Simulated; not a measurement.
**Ba2CaTeO6: a short molecular-dynamics run**

Aim: set Ba2CaTeO6 (a database structure, 10 atoms, not relaxed) in motion for 20 steps of 1 fs at constant energy, with velocities drawn for 600 K, and see how temperature, energy and positions respond.

All numbers below are computed with an electronic-structure code (DFT PBE, plane waves, PAW, scalar-relativistic, no spin polarisation).

### Step 1. Starting point

The cell holds 10 atoms (Ba2CaO6Te): a = 5.893 Å, b = 5.893 Å, c = 5.893 Å, α = 60.00°, β = 60.00°, γ = 60.00°.

Structure file:

```
CELL_PARAMETERS angstrom
0.00000 4.16722 4.16722
4.16722 0.00000 4.16722
4.16722 4.16722 0.00000
ATOMIC_POSITIONS crystal
Ba 0.25000 0.25000 0.25000
Ba 0.75000 0.75000 0.75000
Ca 0.00000 0.00000 0.00000
Te 0.50000 0.50000 0.50000
O 0.73100 0.26900 0.26900
O 0.26900 0.73100 0.26900
O 0.26900 0.73100 0.73100
O 0.73100 0.26900 0.73100
O 0.26900 0.26900 0.73100
O 0.73100 0.73100 0.26900
```

### Step 2. Molecular dynamics

File input.yaml:

```yaml
crystal:
  lattice:
    - [0.0, 4.167222, 4.167222]
    - [4.167222, 0.0, 4.167222]
    - [4.167222, 4.167222, 0.0]
  atoms:
    - { symbol: Ba, position: [0.25, 0.25, 0.25] }
    - { symbol: Ba, position: [0.75, 0.75, 0.75] }
    - { symbol: Ca, position: [0.0, 0.0, 0.0] }
    - { symbol: Te, position: [0.5, 0.5, 0.5] }
    - { symbol: O, position: [0.731, 0.269, 0.269] }
    - { symbol: O, position: [0.269, 0.731, 0.269] }
    - { symbol: O, position: [0.269, 0.731, 0.731] }
    - { symbol: O, position: [0.731, 0.269, 0.731] }
    - { symbol: O, position: [0.269, 0.269, 0.731] }
    - { symbol: O, position: [0.731, 0.731, 0.269] }
kpoints:
  mp_grid: { grid: [3, 3, 3] }
magnetization:
  spin_polarized: false
scf:
  occupations: { method: fermi_dirac, width: 0.1 }
hamiltonian:
  pseudopotentials: { kind: paw }
  xc: pbe
basis:
  ecutwfc: 420
md:
  timestep: 1.0
  n_steps: 20
  ensemble: nve
  temperature: 600.0
  initial_velocities: maxwell_boltzmann
  seed: 802428
```

Run with:

```sh
> dft run input.yaml --threads 2 --pin off --max-ram 2560MiB --backend cpu --events-out ev --progress --plain --runs-dir out
```

Standard output (excerpt; [...] marks lines left out):

```text
Warning: md: disabling space-group detection — thermal motion breaks the input geometry's symmetry, so no spatial operation reduces the k-mesh or symmetrises the density; time reversal is kept, so that k and −k are solved as one point where they differ and the mesh holds both, and exact [...]
Warning: RAYON_NUM_THREADS=2 ignored (pool sized by the plan → 2); use --threads N
[...]
Pseudopotentials: kind: paw
Pseudopotential: Ba, paw, valence charge 10, recommended cutoff 420 eV (normal), Ba.paw
Pseudopotential: Ca, paw, valence charge 10, recommended cutoff 420 eV (normal), Ca.paw
Pseudopotential: Te, paw, valence charge 16, recommended cutoff 420 eV (normal), Te.paw
Pseudopotential: O, paw, valence charge 6, recommended cutoff 420 eV (normal), O.paw
Functional definition: PBE
[...]
Crystal: 10 atoms, lattice volume = 144.734 Å³
Basis set: ecut = 420 eV, 2741 PW (Γ), exchange–correlation on 80×80×80 points (8 copies of the dense FFT grid, shifted against one another)
Bands: 51, of which v1, the nominal top of the filled ones, is band 41 counted from 1 (40 counted from 0)
Symmetry: 1 space group operations
k-points: 14 of 27 (time reversal used)
[...]
SCF iter   1: F=—  HF=-24109.116190 eV  |F-HF|=—  |Δ(HF+E_count)|=         —  Δρ=1.11e-3  dr2=1.34e-3  ethr=1.77e-3  ⟨swp⟩=10.9  Hψ=4018  notcnv=0
[...]
md step     0: t =     0.00 fs  T =   600.0 K  F+E_penalty+E_count = -24109.11770362 eV  E_kin = 0.698004 eV  conserved = -24108.41969963 eV  (7 SCF iters)
[...]
md step     5: t =     5.00 fs  T =   553.5 K  F+E_penalty+E_count = -24109.06346308 eV  E_kin = 0.643892 eV  conserved = -24108.41957144 eV  (3 SCF iters)
[...]
md step     6: t =     6.00 fs  T =   537.2 K  F+E_penalty+E_count = -24109.04453178 eV  E_kin = 0.624997 eV  conserved = -24108.41953497 eV  (3 SCF iters)
SCF iter   1: F=—  HF=-24109.024192 eV  |F-HF|=—  |Δ(HF+E_count)|=         —  Δρ=1.61e-5  dr2=6.28e-8  ethr=3.36e-9  ⟨swp⟩=2.1  Hψ=1345  notcnv=0  defer=25
[...]
```

### Step 3. The log goes on

The log, continued (excerpt; [...] marks lines left out):

```text
[...]
SCF iter   2: F=—  HF=-24109.024192 eV  |F-HF|=—  |Δ(HF+E_count)|=   2.08e-8  Δρ=5.46e-6  dr2=1.11e-8  ethr=7.65e-11  ⟨swp⟩=2.7  Hψ=1200  notcnv=0  defer=25
[...]
md step     7: t =     7.00 fs  T =   519.8 K  F+E_penalty+E_count = -24109.02419249 eV  E_kin = 0.604693 eV  conserved = -24108.41949962 eV  (3 SCF iters)
[...]
md step    10: t =    10.00 fs  T =   464.9 K  F+E_penalty+E_count = -24108.96023867 eV  E_kin = 0.540824 eV  conserved = -24108.41941437 eV  (8 SCF iters)
[...]
md step    13: t =    13.00 fs  T =   413.8 K  F+E_penalty+E_count = -24108.90075365 eV  E_kin = 0.481379 eV  conserved = -24108.41937469 eV  (2 SCF iters)
[...]
md step    16: t =    16.00 fs  T =   371.8 K  F+E_penalty+E_count = -24108.85185322 eV  E_kin = 0.432486 eV  conserved = -24108.41936712 eV  (2 SCF iters)
[...]
md step    20: t =    20.00 fs  T =   331.8 K  F+E_penalty+E_count = -24108.80531414 eV  E_kin = 0.385945 eV  conserved = -24108.41936934 eV  (7 SCF iters)
SCF converged after 7 iterations
Free energy (F): -24108.805314 eV
[...]
E sigma→0 (E₀):  -24108.805314 eV
Entropy (-TS):   -0.000000 eV (-0.000 meV/atom)
Fermi energy:    11.217807 eV
[...]
--- Forces (eV/Å), atoms counted from 1 ---
  atom   1  Ba     0.19168085    -0.01710999     0.16430822
  atom   2  Ba    -0.11327658     0.37785113     0.18721294
  atom   3  Ca    -0.06476898     0.67174128    -0.29976648
  atom   4  Te    -1.41728162     0.21801948     0.93436194
  atom   5  O     -0.02349500    -0.19722585    -0.02387112
  atom   6  O      0.46752364    -0.36282727    -1.09800062
  atom   7  O     -0.57042663    -0.15549504    -0.28739061
  atom   8  O      0.54858552    -0.78652227     0.25480830
[...]
--- MD trajectory: 20 steps, t = 0.0 → 20.0 fs ---
  final state: T = 331.8 K   F+E_penalty+E_count = -24108.80531414 eV   E_kin = 0.385945 eV
  conserved energy: peak-to-peak 3.325e-4 eV (3.325e-5 eV/atom) over 20.0 fs
```

Wall time 77 s (2 threads of an Arm CPU, shared host); peak memory 0.48 GiB.

### Step 4. Frames and traces

Every step; energies are changes from step 0; msd is the mean square displacement from the start, the centre of mass held:

```
time (fs)  T (K)  potential energy change (meV/atom)  total energy change (meV/atom)  msd O (Å²)  msd Ca (Å²)  msd Ba (Å²)  msd Te (Å²)
      0.0    600                                 0.0                            0.00       0.000        0.000        0.000        0.000
      1.0    597                                 0.4                            0.00       0.000        0.000        0.000        0.000
      2.0    590                                 1.2                            0.00       0.000        0.000        0.000        0.000
      3.0    580                                 2.3                            0.01       0.001        0.000        0.000        0.000
      4.0    568                                 3.7                            0.01       0.002        0.000        0.000        0.000
      5.0    553                                 5.4                            0.01       0.002        0.000        0.000        0.000
      6.0    537                                 7.3                            0.02       0.004        0.000        0.000        0.000
      7.0    520                                 9.4                            0.02       0.005        0.001        0.000        0.000
      8.0    502                                11.5                            0.02       0.006        0.001        0.001        0.000
      9.0    483                                13.6                            0.03       0.007        0.001        0.001        0.000
     10.0    465                                15.7                            0.03       0.009        0.001        0.001        0.000
     11.0    447                                17.8                            0.03       0.011        0.001        0.001        0.000
     12.0    430                                19.8                            0.03       0.012        0.002        0.001        0.001
     13.0    414                                21.7                            0.03       0.014        0.002        0.002        0.001
     14.0    399                                23.5                            0.03       0.016        0.002        0.002        0.001
     15.0    385                                25.1                            0.03       0.018        0.002        0.002        0.001
     16.0    372                                26.6                            0.03       0.020        0.003        0.002        0.001
     17.0    360                                27.9                            0.03       0.021        0.003        0.003        0.001
     18.0    349                                29.2                            0.03       0.023        0.003        0.003        0.001
     19.0    340                                30.3                            0.03       0.025        0.003        0.003        0.001
     20.0    332                                31.2                            0.03       0.027        0.003        0.004        0.001
```

time (fs), T (K) and a bar:
```
      0.0        600 ##############################
      1.0        597 ##############################
      2.0        590 #############################
      3.0        580 ############################
      4.0        568 ##########################
      5.0        553 #########################
      6.0        537 #######################
      7.0        520 #####################
      8.0        502 ###################
      9.0        483 #################
     10.0        465 ###############
     11.0        447 #############
     12.0        430 ###########
     13.0        414 #########
     14.0        399 #######
     15.0        385 ######
     16.0        372 ####
     17.0        360 ###
     18.0        349 ##
     19.0        340 #
     20.0        332
```

### Step 5. Positions and forces

Extended XYZ, with forces in eV/Å:

```xyz
10
Lattice="0.000 4.167 4.167 4.167 0.000 4.167 4.167 4.167 0.000" Properties=species:S:1:pos:R:3:forces:R:3 pbc="T T T" time_fs=2.0 T=590 dE=0.0117
Ba    2.080    2.084    2.081    0.017    0.001    0.016
Ba    6.254    6.245    6.249    0.009    0.032    0.013
Ca    0.004   -0.005    0.004    0.023    0.120   -0.054
Te    4.170    4.169    4.167   -0.100    0.256    0.117
O     2.248    4.173    4.180   -0.467    0.002   -0.004
O     4.160    2.257    4.196    0.072   -0.636   -0.141
O     6.096    4.178    4.164    0.221    0.011   -0.051
O     4.153    6.102    4.160    0.080    0.143    0.043
O     4.144    4.172    2.244    0.089   -0.061   -0.316
O     4.171    4.163    6.092    0.055    0.132    0.377
10
Lattice="0.000 4.167 4.167 4.167 0.000 4.167 4.167 4.167 0.000" Properties=species:S:1:pos:R:3:forces:R:3 pbc="T T T" time_fs=5.0 T=553 dE=0.0542
Ba    2.074    2.085    2.076    0.043    0.001    0.038
Ba    6.260    6.236    6.246    0.018    0.082    0.035
Ca    0.009   -0.012    0.009    0.054    0.286   -0.130
Te    4.175    4.173    4.168   -0.261    0.606    0.280
O     2.254    4.182    4.199   -0.645    0.001   -0.009
O     4.149    2.277    4.239    0.175   -1.054   -0.351
O     6.103    4.195    4.159    0.063    0.019   -0.121
O     4.131    6.116    4.149    0.197   -0.118    0.103
O     4.109    4.180    2.246    0.219   -0.153   -0.285
O     4.177    4.158    6.094    0.135    0.328    0.439
10
Lattice="0.000 4.167 4.167 4.167 0.000 4.167 4.167 4.167 0.000" Properties=species:S:1:pos:R:3:forces:R:3 pbc="T T T" time_fs=8.0 T=502 dE=0.1147
Ba    2.069    2.086    2.072    0.070    0.000    0.061
Ba    6.265    6.227    6.243    0.017    0.135    0.061
Ca    0.015   -0.019    0.014    0.075    0.432   -0.195
Te    4.179    4.176    4.168   -0.449    0.842    0.429
O     2.258    4.191    4.219   -0.710   -0.009   -0.012
O     4.139    2.290    4.279    0.267   -1.299   -0.551
O     6.110    4.212    4.153   -0.121    0.013   -0.182
O     4.110    6.129    4.139    0.305   -0.379    0.155
O     4.076    4.187    2.247    0.339   -0.243   -0.193
O     4.183    4.154    6.098    0.208    0.508    0.427
10
Lattice="0.000 4.167 4.167 4.167 0.000 4.167 4.167 4.167 0.000" Properties=species:S:1:pos:R:3:forces:R:3 pbc="T T T" time_fs=10.0 T=465 dE=0.1575
Ba    2.065    2.087    2.069    0.089   -0.002    0.076
Ba    6.268    6.221    6.240    0.009    0.172    0.080
Ca    0.019   -0.023    0.017    0.079    0.514   -0.232
Te    4.182    4.179    4.168   -0.594    0.906    0.524
O     2.258    4.197    4.232   -0.687   -0.024   -0.014
O     4.133    2.296    4.305    0.320   -1.339   -0.675
O     6.114    4.223    4.148   -0.244    0.000   -0.216
O     4.097    6.137    4.133    0.368   -0.536    0.185
O     4.055    4.190    2.247    0.411   -0.302   -0.105
O     4.188    4.153    6.102    0.249    0.611    0.378
10
Lattice="0.000 4.167 4.167 4.167 0.000 4.167 4.167 4.167 0.000" Properties=species:S:1:pos:R:3:forces:R:3 pbc="T T T" time_fs=12.0 T=430 dE=0.1981
Ba    2.062    2.088    2.066    0.108   -0.005    0.092
Ba    6.272    6.215    6.238   -0.005    0.211    0.101
Ca    0.023   -0.026    0.020    0.074    0.583   -0.261
Te    4.184    4.182    4.169   -0.754    0.888    0.616
O     2.256    4.203    4.244   -0.613   -0.047   -0.016
O     4.128    2.298    4.328    0.365   -1.279   -0.790
O     6.118    4.234    4.144   -0.357   -0.020   -0.244
O     4.085    6.144    4.127    0.423   -0.668    0.209
O     4.035    4.193    2.246    0.476   -0.359   -0.005
O     4.193    4.154    6.107    0.283    0.695    0.298
10
Lattice="0.000 4.167 4.167 4.167 0.000 4.167 4.167 4.167 0.000" Properties=species:S:1:pos:R:3:forces:R:3 pbc="T T T" time_fs=15.0 T=385 dE=0.2509
Ba    2.056    2.089    2.062    0.138   -0.009    0.117
Ba    6.277    6.206    6.235   -0.037    0.272    0.133
Ca    0.029   -0.030    0.023    0.045    0.654   -0.290
Te    4.188    4.187    4.170   -1.009    0.725    0.749
O     2.251    4.212    4.263   -0.429   -0.093   -0.019
O     4.122    2.296    4.360    0.419   -1.027   -0.939
O     6.122    4.251    4.135   -0.492   -0.062   -0.272
O     4.069    6.151    4.120    0.488   -0.800    0.237
O     4.007    4.196    2.245    0.558   -0.439    0.149
O     4.203    4.158    6.116    0.319    0.779    0.136
10
Lattice="0.000 4.167 4.167 4.167 0.000 4.167 4.167 4.167 0.000" Properties=species:S:1:pos:R:3:forces:R:3 pbc="T T T" time_fs=18.0 T=349 dE=0.2918
Ba    2.051    2.090    2.058    0.170   -0.014    0.145
Ba    6.283    6.197    6.233   -0.081    0.335    0.166
Ca    0.035   -0.033    0.026   -0.012    0.680   -0.302
Te    4.190    4.193    4.172   -1.263    0.443    0.868
O     2.243    4.220    4.282   -0.191   -0.153   -0.022
O     4.119    2.288    4.387    0.455   -0.646   -1.049
O     6.123    4.268    4.125   -0.564   -0.115   -0.286
O     4.056    6.154    4.113    0.532   -0.830    0.252
O     3.981    4.197    2.245    0.618   -0.508    0.282
O     4.214    4.166    6.125    0.336    0.809   -0.054
10
Lattice="0.000 4.167 4.167 4.167 0.000 4.167 4.167 4.167 0.000" Properties=species:S:1:pos:R:3:forces:R:3 pbc="T T T" time_fs=20.0 T=332 dE=0.3124
Ba    2.048    2.090    2.055    0.192   -0.017    0.164
Ba    6.286    6.191    6.231   -0.113    0.378    0.187
Ca    0.039   -0.034    0.028   -0.065    0.672   -0.300
Te    4.192    4.196    4.173   -1.417    0.218    0.934
O     2.238    4.225    4.295   -0.023   -0.197   -0.024
O     4.118    2.281    4.402    0.468   -0.363   -1.098
O     6.122    4.278    4.117   -0.570   -0.155   -0.287
O     4.049    6.153    4.110    0.549   -0.787    0.255
O     3.967    4.196    2.246    0.645   -0.547    0.348
O     4.223    4.174    6.131    0.336    0.799   -0.179
```

### Step 6. Summary of results

| quantity | value |
| --- | --- |
| length | 20 steps of 1 fs |
| temperature, first and last step | 600 and 332 K |
| temperature, second half | mean 390 K, from 332 to 465 K |
| potential energy, second half | +24 meV/atom from the start |
| largest change of the total energy | 0.03 meV/atom |
| mean square displacement, second half | O 0.018, Ca 0.002, Ba 0.002, Te 0.001 Å² |

In words: The temperature starts at 600 K and averages 390 K in the second half, where it still falls, from 465 to 332 K. The total energy strays from its start by at most 0.03 meV/atom, under 0.1 % of the mean kinetic energy, so a step of 1 fs is short enough over this time. No atom gets farther than 0.24 Å from its start, with the drift of the whole removed, against a typical distance of 1.9 Å between sites at the start. 20 fs on 10 atoms is far too short and small for converged averages.
